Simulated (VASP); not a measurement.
Crystal: GaNi.

```
CELL_PARAMETERS angstrom
2.88600 0.00000 0.00000
0.00000 2.88600 0.00000
0.00000 0.00000 2.88600
ATOMIC_POSITIONS crystal
Ga 0.00000 0.00000 0.00000
Ni 0.50000 0.50000 0.50000
```

```yaml
Program: VASP 6.6.1
Task: single point
Functional: PBE
Potentials_or_basis: VASP PAW PBE potentials, release 64 (Ga_d, Ni)
Cutoff: 520 eV
k_mesh: 9 × 9 × 9
Occupations: fermi-dirac, width 0.05 eV
Spin: collinear spin, ferromagnetic start
Starting_moments: "[0.0, 1.0] μB"
```

On this cell: pressure 5.9 GPa; largest force zero by symmetry; net moment 0.00 μB per cell; band gap on the k mesh none (metal or under the smearing width).

The same run follows on a disturbed copy (atoms moved at random, drawn with an rms of 0.05 Å):

```
Ga Ni
1.0
     2.88600    0.00000    0.00000
     0.00000    2.88600    0.00000
     0.00000    0.00000    2.88600
Ga Ni
1 1
Direct
  0.99218 0.00288 0.00047
  0.51517 0.50223 0.50750
```

What does the disturbed cell give?

The energy (extrapolated to zero smearing) moves by +6.6 meV/atom; pressure 6.2 GPa; largest force 0.382 eV/Å; net moment 0.00 μB per cell; band gap on the k mesh none (metal or under the smearing width).

Forces in eV/Å, atoms in the order of the input:
```
Ga   0.365 -0.011  0.114
Ni  -0.365  0.011 -0.114
```

Stress tensor (GPa, compression positive):
```
 6.04 -0.02  0.23
-0.02  6.36 -0.01
 0.23 -0.01  6.33
```

Time and hardware: of two timed runs behind this (PBE single point; inputs of 2 atoms), the shorter took 26 s of wall time and the longer 3.3 min, on one MPI rank of Intel Xeon Platinum 8488C (Sapphire Rapids). Launch command: `mpirun -np 1 vasp_std > vasp.out`. The hosts were shared with other jobs, which can slow a run.
